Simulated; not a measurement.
**AgSbTe2: a single-point run**

Wanted: a converged single-point run for AgSbTe2, and a check of what comes out. The structure is shown as the input types it.

Computed with an electronic-structure code (DFT, PBE, PAW with the program's default frozen-core files, scalar-relativistic (as first typed), unless a step's input says otherwise).

## (1) Starting point

Symmetry: P4/mmm, No. 123, tetragonal system. Conventional cell: a = 4.290 Å, b = 4.290 Å, c = 6.067 Å, α = 90.00°, β = 90.00°, γ = 90.00°. Around Ag (site symmetry 4/mmm) lie 6 Te at 3.03 Å. Sb (site symmetry 4/mmm) is surrounded by 6 Te at 3.03 Å. Te (site symmetry 4/mmm) is surrounded by 4 Ag at 3.03 Å and 2 Sb at 3.03 Å. Around Te (site symmetry 4/mmm) lie 4 Sb at 3.03 Å and 2 Ag at 3.03 Å.

Coordinates:

```
Ag Sb Te
1.0
     4.28980    0.00000    0.00000
     0.00000    4.28980    0.00000
     0.00000    0.00000    6.06670
Ag Sb Te
1 1 2
Direct
  0.50000 0.50000 0.00000
  0.00000 0.00000 0.50000
  0.00000 0.00000 0.00000
  0.50000 0.50000 0.50000
```

## (2) The run

The input, input.yaml:

```yaml
crystal:
  lattice:
    - [4.2898, 0.0, 0.0]
    - [0.0, 4.2898, 0.0]
    - [0.0, 0.0, 6.0667]
  atoms:
    - { symbol: Ag, position: [0.5, 0.5, 0.0] }
    - { symbol: Sb, position: [0.0, 0.0, 0.5] }
    - { symbol: Te, position: [0.0, 0.0, 0.0] }
    - { symbol: Te, position: [0.5, 0.5, 0.5] }
kpoints:
  mp_grid: { grid: [10, 10, 7] }
  band_path:
    path:
      - [0.0, 0.0, 0.0]
      - [0.0, 0.5, 0.0]
      - [0.5, 0.5, 0.0]
      - [0.0, 0.0, 0.0]
      - [0.0, 0.0, 0.5]
      - [0.0, 0.5, 0.5]
      - [0.5, 0.5, 0.5]
      - [0.0, 0.0, 0.5]
      - [0.0, 0.5, 0.0]
    npoints: 14
scf:
  occupations: { method: fermi_dirac, width: 0.05 }
  mixing: { algorithm: anderson, beta: 0.001, ndim: 1 }
  max_iter: 60
hamiltonian:
  xc: pbe
  pseudopotentials: { kind: paw }
output:
  forces: true
  stress: true
  eigenvalues: true
  efg: { contact_densities: true }
  populations: true
```

Command:

```console
dft run input.yaml --threads 1 --pin off --max-ram 3072MiB --backend cpu --events-out ev --progress --plain --runs-dir out
```

**Question.** How will this run end, and is anything wrong with its input?

The program finished normally, with warnings (gradients without spin orbit). That alone doesn't make the input a sound one.

The suspect setting: scf.mixing.algorithm is anderson; scf.mixing.beta is 0.001; scf.mixing.ndim is 1. What could go wrong: mixing too weak. The residual crept for many cycles and then fell at once, which so weak a step can't do by itself: the program changed its mixing. Several mixing settings were changed at once, so this run can't tell how much each is to blame.

The test: delete scf.mixing.algorithm, scf.mixing.beta and scf.mixing.ndim (the default then holds).

Run times: of two timed runs behind this (inputs of 4 atoms), the shorter needed 51 s of wall time and the longer 3.5 min, on one thread of Arm Neoverse V1. The hosts were shared, and the program was a development build.
